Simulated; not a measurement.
**TiPd under changes of volume**

One of the cells (16.079 Å³/atom); the others are scaled copies at fixed shape and fractional positions:

```
Pd Ti
1.0
     3.18000    0.00000    0.00000
     0.00000    3.18000    0.00000
     0.00000    0.00000    3.18000
Pd Ti
1 1
Direct
  0.00000 0.00000 0.00000
  0.50000 0.50000 0.50000
```

```yaml
Program: an electronic-structure code
Functional: PBE0
Potentials_or_basis: built-in PAW
Cutoff: "420 eV (not typed: the program's choice for these potentials)"
k_mesh: 6 × 6 × 6
Occupations: fermi-dirac, width 0.05 eV
Spin: no spin polarisation
```

```tsv
volume (Å³/atom)	energy over the lowest point (meV/atom)	pressure (GPa)
15.114	?	?
15.436	1.94	2.8
15.757	0.00	-0.8
16.079	4.95	-4.0
16.400	15.99	-6.9
16.722	19.24	-8.3
17.043	38.34	-10.7
```

Problem. What does the run at 15.114 Å³/atom give?

Solution. Energy over the lowest point 26.01 meV/atom; pressure 5.6 GPa.

The energies don't lie on one smooth curve, so no fit is given. The run at 15.114 Å³/atom lies farthest off, from a change of basis, grid or state.

Energies are extrapolated to zero smearing.

Caveats: the PAW data sets come from PBE, with cores solved anew for the run's functional, which leaves a small shift of forces and pressure; the thresholds are loose for stress.

Cost: 7 timed runs behind this (PBE0 single point; inputs of 2 atoms) took 20 to 39 s of wall time each (median 29 s), on one NVIDIA H100 GPU, with 2 threads of AMD EPYC 7R13 (Zen 3). The hosts were shared, and the program was a development build.
